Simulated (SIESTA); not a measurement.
Zr2AlN:

```
Zr Al N
1.0
     3.26224    0.00000    0.00000
    -1.63112    2.82518    0.00000
     0.00000    0.00000   14.42791
Zr Al N
4 2 2
Direct
  0.66667 0.33333 0.91092
  0.33333 0.66667 0.41092
  0.33333 0.66667 0.08908
  0.66667 0.33333 0.58908
  0.33333 0.66667 0.75000
  0.66667 0.33333 0.25000
  0.00000 0.00000 0.00000
  0.00000 0.00000 0.50000
```

The cell comes from a database or a generator and needn't be the stable form of this composition.

| Property | Result |
| --- | --- |
| Program | SIESTA 5.4.2 |
| Task | single point |
| Functional | PBEsol |
| Potentials or basis | PseudoDojo 0.4 standard (PBEsol files) |
| Basis | DZP (energy shift 0.003 Ry; two zetas on semicore shells) |
| Grid cutoff | 800 Ry |
| Energy shift | 0.003 Ry |
| k mesh | 9 × 9 × 2 |
| Occupations | fermi-dirac, width 0.05 eV |
| Spin | no spin polarisation |

On this cell: pressure -3.8 GPa; largest force 0.168 eV/Å; band gap on the k mesh none (metal or under the smearing width).

The same run follows on a disturbed copy (atoms moved at random, drawn with an rms of 0.05 Å):

```
Zr Al N
1.0
     3.26224    0.00000    0.00000
    -1.63112    2.82518    0.00000
     0.00000    0.00000   14.42791
Zr Al N
4 2 2
Direct
  0.66342 0.33412 0.91305
  0.33586 0.67822 0.40627
  0.34379 0.69233 0.08568
  0.67846 0.33390 0.58804
  0.32173 0.67398 0.75179
  0.67543 0.33849 0.25322
  0.00203 0.98937 0.00021
  0.97414 0.00172 0.49820
```

Task: What does the disturbed cell give?

Result: The energy (extrapolated to zero smearing) moves by +24.6 meV/atom; pressure -2.9 GPa; largest force 1.213 eV/Å; band gap on the k mesh none (metal or under the smearing width).

Forces in eV/Å, atoms in the order of the input:
```
Zr   0.190 -0.162 -0.421
Zr  -0.397 -0.192  1.060
Zr   0.250 -0.728  0.931
Zr  -0.783  0.071 -0.191
Al   0.118 -0.047 -0.214
Al  -0.090  0.052 -0.869
N   -0.487  0.891 -0.159
N    1.200  0.115 -0.135
```

Stress tensor (GPa, compression positive):
```
-3.19  0.21 -0.15
 0.21 -3.32 -0.16
-0.15 -0.16 -2.11
```

Caveats: the basis of atomic orbitals isn't converged, which shifts pressures, moduli and gaps.

Time and hardware: of two timed runs behind this (PBEsol single point; inputs of 8 atoms), the shorter took 6.5 min of wall time and the longer 7.3 min, on one thread of Arm Neoverse V1. Launch command of the longer: `siesta < Zr2AlN.fdf > Zr2AlN.out 2>&1`. The hosts were shared with other jobs.
